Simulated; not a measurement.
A plane-wave DFT run (scalar-relativistic PAW potentials unless the input names others): input and command.

```yaml
crystal:
  lattice:
    - [4.2158017362, 0.0, 0.0]
    - [-2.1079008681, 3.6509914008, 0.0]
    - [0.0, 0.0, 7.0160399989]
  atoms:
    - { symbol: Mg, position: [0.0, 0.0, 0.5] }
    - { symbol: Mg, position: [0.0, 0.0, 0.0] }
    - { symbol: Te, position: [0.3333333317, 0.6666666683, 0.25] }
    - { symbol: Te, position: [0.6666666683, 0.3333333317, 0.75] }
kpoints:
  mp_grid: { grid: [6, 6, 4] }
hamiltonian:
  xc: revpbe
scf:
  occupations: { method: gaussian, width: 0.02 }
output:
  forces: true
  eigenvalues: true
  stress: true
```

```bash
dft run input.yaml --threads 1 --pin off --max-ram 2560MiB --backend cpu --events-out ev --progress --plain --runs-dir out
```

Abridged log:
```
Basis set: ecut = 420 eV, 2081 PW (Γ), exchange–correlation on 60×60×96 points (8 copies of the dense FFT grid, shifted against one another)
Bands: 32, of which v1, the nominal top of the filled ones, is band 26 counted from 1 (25 counted from 0)
Symmetry: 24 space group operations
k-points: 21 of 144
SCF iter   1: F=—  HF=-17827.536520 eV  |F-HF|=—  |Δ(HF+E_count)|=         —  Δρ=2.06e-3  dr2=2.61e-3  ethr=1.77e-3  ⟨swp⟩=7.8  Hψ=3223  notcnv=0  defer=1
SCF iter   2: F=—  HF=-17827.534529 eV  |F-HF|=—  |Δ(HF+E_count)|=   1.99e-3  Δρ=8.96e-4  dr2=7.51e-4  ethr=5.01e-6  ⟨swp⟩=2.6  Hψ=1558  notcnv=0  defer=35
SCF iter   3: F=—  HF=-17827.534808 eV  |F-HF|=—  |Δ(HF+E_count)|=   2.79e-4  Δρ=3.94e-4  dr2=1.80e-4  ethr=1.44e-6  ⟨swp⟩=2.8  Hψ=1086  notcnv=0  defer=15
automatic band count: iteration 3 solves 31 bands in place of 32: the levels show a gap, and the empty bands left out lie too high to hold charge; the band table lists the bands solved (type scf.n_extra_bands for more)
SCF iter   4: F=—  HF=-17827.534883 eV  |F-HF|=—  |Δ(HF+E_count)|=   7.44e-5  Δρ=6.82e-5  dr2=6.49e-6  ethr=3.45e-7  ⟨swp⟩=2.0  Hψ=801  notcnv=0  defer=15
SCF iter   5: F=—  HF=-17827.534879 eV  |F-HF|=—  |Δ(HF+E_count)|=   3.73e-6  Δρ=2.01e-5  dr2=3.16e-7  ethr=1.25e-8  ⟨swp⟩=2.0  Hψ=1177  notcnv=0  defer=15
SCF iter   6: F=-17827.534879 eV  HF=-17827.534879 eV  |F-HF|=1.61e-9  |Δ(HF+E_count)|=   1.69e-7  Δρ=2.26e-6  dr2=7.26e-9  ethr=1.92e-10  ⟨swp⟩=8.6  Hψ=2861  notcnv=0
SCF 1 converged in 6 iterations: F = -17827.534879 eV  dr2 = 7.26e-9
SCF converged after 6 iterations
Free energy (F): -17827.534879 eV
Harris-Foulkes:  -17827.534879 eV  (|F-HF|=1.61e-9)
Internal energy: -17827.534879 eV  (E = F + TS)
E sigma→0 (E₀):  -17827.534879 eV
Fermi energy:    7.870303 eV
--- Forces (eV/Å), atoms counted from 1 ---
  atom   1  Mg     0.00000000     0.00000000     0.00000000
  atom   2  Mg     0.00000000     0.00000000     0.00000000
  atom   3  Te     0.00000000     0.00000000     0.00000000
  atom   4  Te     0.00000000     0.00000000     0.00000000
--- Stress (GPa, compression-positive) ---
        1.061639       0.000000       0.000000
        0.000000       1.061639       0.000000
        0.000000       0.000000      -0.474819
  P = ⅓ Tr σ = 0.5495 GPa (5.495 kbar)
```

Apart from outputs, empty bands and the relaxation, which only the reference makes, the input differs from a reference run on usual settings in hamiltonian.xc: "pbe" → "revpbe"; basis.ecutwfc: 420 → not typed. The reference, at the same geometry, ended its own course with pressure -0.52 GPa, largest force 0.000 eV/Å, gap on the mesh 0.87 eV. This run converged in 6 SCF iterations with a total energy on another zero, pressure 0.55 GPa, largest force 0.000 eV/Å, gap on the mesh 0.96 eV.

Time: 3.1 s on 1 thread of Arm Neoverse V2, on a shared host, peak memory 0.36 GiB.